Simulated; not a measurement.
Field gradients against strain in RbCl

```
CELL_PARAMETERS angstrom
3.74200 0.00000 0.00000
0.00000 3.74200 0.00000
0.00000 0.00000 3.74200
ATOMIC_POSITIONS crystal
Rb 0.00000 0.00000 0.00000
Cl 0.50000 0.50000 0.50000
```

Atoms are numbered in the order listed.

The cell is COD entry 1011313, as deposited and not checked against the literature; nothing was relaxed.

All numbers below come from DFT, LDA, all-electron PAW with datasets made for the crystal, scalar-relativistic.

Settings: a Γ-centred 7×7×7 k mesh, Fermi–Dirac smearing of 0.02 eV, cutoff 240 eV (chosen by the program for this cell), no spin polarisation.

The strain is applied along the Cartesian axes of the cell as listed (the other components stay zero). Fractional coordinates are held (clamped ions).

The columns are Cartesian components of the electric field gradient at the nuclei, in 10²¹ V/m².

Spin–orbit coupling is left out, which moves gradients at and beside heavy atoms by some per cent and at worst by a factor of two.

Only quantities that a quadratic follows smoothly over the whole series are listed; rougher ones are left out.

| εzz | Vzz at Rb1 | Vzz at Cl2 |
| --- | --- | --- |
| -0.0200 | 0.72 | -0.46 |
| 0.0000 | 0.00 | 0.00 |
| 0.0100 | -0.34 | 0.22 |
| 0.0200 | -0.68 | 0.44 |

Fit the series and give the gradient–strain slopes.

Least-squares fits y = p0 + p1 x + p2 x² to the rows give Vzz at Rb1: p1 = -35, p2 = 45; Vzz at Cl2: p1 = 22.5, p2 = -23. The slopes p1 are in 10²¹ V/m² per unit strain, for clamped ions.

One run, at εzz = -0.0100, is withheld. Predict its row.

The fits give 0.36, -0.23; the run gave 0.35, -0.23.

Cost: 5 timed runs behind this (inputs of 2 atoms) took 3.6 to 6.2 s of wall time each (median 3.7 s), on one thread of Arm Neoverse V1 or Intel Xeon Platinum 8375C (Ice Lake). Launch command: `dft run input.yaml --threads 1 --pin off --max-ram 3072MiB --backend cpu --events-out ev --progress --plain --runs-dir out`. The hosts were shared with other jobs. The program was a development build.
